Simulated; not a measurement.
HfSiSe:

```xyz
6
Lattice="3.6300 0.0000 0.0000 0.0000 3.6300 0.0000 0.0000 0.0000 8.3200" Properties=species:S:1:pos:R:3 pbc="T T T"
Hf    1.8150    0.0000    6.1651
Hf    0.0000    1.8150    2.1549
Se    1.8150    0.0000    3.2032
Se    0.0000    1.8150    5.1168
Si    1.8150    1.8150    0.0000
Si    0.0000    0.0000    0.0000
```

| Property | Result |
| --- | --- |
| Program | unnamed code |
| Task | relaxation of cell and atoms |
| Functional | PBE |
| Potentials or basis | built-in PAW |
| Cutoff | 420 eV (not typed: the program's choice for these potentials) |
| k mesh | 7 × 7 × 4 |
| Occupations | fermi-dirac, width 0.05 eV |
| Spin | no spin polarisation |

At the start: volume 18.27 Å³/atom.

How do energy, volume and symmetry change on relaxing?

It ends after 7 steps and the volume is 18.31 Å³/atom (+0.2 %); space group P4/nmm (No. 129, to 0.05 Å).

Step by step:
| step | energy change (eV) | largest force (eV/Å) | volume (Å³) |
| --- | --- | --- | --- |
| 1 | 0.0000 | 0.3791 | 109.63 |
| 2 | -0.0330 | 0.0534 | 109.91 |
| 3 | -0.0344 | 0.0110 | 109.77 |
| 4 | -0.0350 | 0.0694 | 109.81 |
| 5 | -0.0356 | 0.0149 | 109.77 |
| 6 | -0.0356 | 0.0059 | 109.88 |
| 7 | -0.0357 | 0.0059 | 109.88 |

Final structure:
```
Hf Se Si
1.0
     3.61341    0.00000    0.00000
     0.00000    3.61341    0.00000
     0.00000    0.00000    8.41581
Hf Se Si
2 2 2
Direct
  0.50000 0.00000 0.74743
  0.00000 0.50000 0.25257
  0.50000 0.00000 0.37680
  0.00000 0.50000 0.62320
  0.50000 0.50000 0.00000
  0.00000 0.00000 0.00000
```

Caveat: the plane-wave basis is chosen anew once the cell has moved, so the energies of steps on either side of that aren't comparable.

Cost: the PBE cell relaxation behind this (6 atoms in its input) took 64 s of wall time on 2 threads of Arm Neoverse V1, with a peak memory of 0.5 GiB. The command was `dft run input.yaml --threads 2 --pin off --max-ram 5632MiB --backend cpu --events-out ev --progress --plain --runs-dir out`. The host was shared, so the time is rough. The program was a development build.
